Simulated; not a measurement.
A run of the program:

Contents of input.yaml:

```yaml
crystal:
  lattice:
    - [-1.8545, 1.8545, 4.6255]
    - [1.8545, -1.8545, 4.6255]
    - [1.8545, 1.8545, -4.6255]
  atoms:
    - { symbol: Tb, position: [0.0, 0.0, 0.0], spin: 6.0 }
    - { symbol: Ag, position: [0.675, 0.675, 0.0] }
    - { symbol: Ag, position: [0.325, 0.325, 0.0] }
kpoints:
  mp_grid: { grid: [10, 10, 10] }
  band_path:
    path:
      - [0.0, 0.0, 0.0]
      - [-0.5, 0.5, 0.0]
      - [-0.5, 0.5, -0.0803722838]
      - [-0.2901861419, 0.2901861419, -0.2901861419]
      - [0.0, 0.0, 0.0]
      - [0.5, 0.5, -0.5]
      - [0.2901861419, 0.7098138581, -0.7098138581]
      - [0.0, 0.5, -0.5]
    npoints: 10
scf:
  occupations: { method: fermi_dirac, width: 0.05 }
hamiltonian:
  xc: lda
  pseudopotentials: { kind: all_electron, lapw: { basis_error: 0.002 } }
magnetization:
  spin_polarized: true
output:
  forces: true
  stress: true
  eigenvalues: true
```

Potentials or basis: all-electron LAPW, scalar-relativistic.

The run is started by

```bash
$ dft run input.yaml --threads 4 --pin off --max-ram 12288MiB --backend cpu --events-out ev --progress --plain --runs-dir out
```

Hardware: 4 threads of Arm Neoverse V2, with other jobs on the host.

Question: Estimate the wall time of this run.

Answer: Wall time 4.1 min on 4 threads of Arm Neoverse V2, with other jobs on the host, peak memory 2.3 GiB. Counts: scf iterations 46, plane waves 447, k points 102, bands 48.
